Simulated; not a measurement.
Runs of the program on BW. The structure is orthorhombic, space group Cmcm (No. 63). Conventional cell: a = 3.162 Å, b = 8.482 Å, c = 3.095 Å, α = 90.00°, β = 90.00°, γ = 90.00°. W (site symmetry m2m) is surrounded by 7 B at 2.32 to 2.50 Å. B (site symmetry m2m) has 2 B at 1.86 Å as nearest neighbours. The cell comes from a database or a generator and needn't be the stable form of this composition.

| task | level | k mesh | cutoff (eV) | smearing | mesh quality | gap on the mesh (eV) | pressure (GPa) | V0 of scaled cells (Å³/atom) | B0 (GPa) | largest force (eV/Å) |
| --- | --- | --- | --- | --- | --- | --- | --- | --- | --- | --- |
| equation of state | PBEsol | 9 × 9 × 9 | - | fermi-dirac 0.05 eV | not flagged | - | - | 10.26 | 360 | - |
| band structure | PBEsol | 7 × 7 × 7 | 251 | fermi-dirac 0.05 eV | coarse | - | -3.9 | - | - | 0.13 |
| phonons | PBEsol | 9 × 9 × 9 | 268 | fermi-dirac 0.05 eV | not flagged | none | - | - | - | 0.04 |
| equation of state | LDA | 9 × 9 × 9 | - | fermi-dirac 0.05 eV | not flagged | - | - | (b) | (a) | - |
| single point | PBEsol | 5 × 5 × 5 | 251 | fermi-dirac 0.03 eV | coarse | none | -3.9 | - | - | 0.07 |

Alike in all rows: potentials or basis all-electron LAPW, scalar-relativistic; no spin polarisation; cell as given; basis error allowed 0.002 eV/atom.

Problem. Fill in the values left out.

Solution. (a) 374; (b) 10.09.

Caveats: some runs use coarse meshes; the cell was scaled at fixed shape and fractional positions, which overstates the stiffness of a crystal with free parameters, most of all of layers and chains (some runs); the k mesh is thin for a metal, which can move the energy by tens of meV per atom (some runs); a metal's response needs a denser mesh (some runs).

A k mesh can miss the band edges, and the runs leave out spin-orbit coupling on W.

A gap of «none» marks a metal or a gap under the smearing width.

Not every run made on this cell is shown here.

Wall-clock times: PBEsol single point (4 atoms), 8.1 s; PBEsol band structure (4 atoms), 13 s; LDA equation of state (4 atoms), 5.6 min; PBEsol equation of state (4 atoms), 5.9 min; PBEsol phonon run, 11 min. They ran on 2 threads of various AMD EPYC, Arm Neoverse and Intel Xeon processors. Launch command of the longest: `dft run input.yaml --threads 2 --pin off --max-ram 8192MiB --backend cpu --events-out ev --progress --plain --runs-dir out`. Each time covers all that its run computed. The hosts were shared with other jobs. The program was a development build.
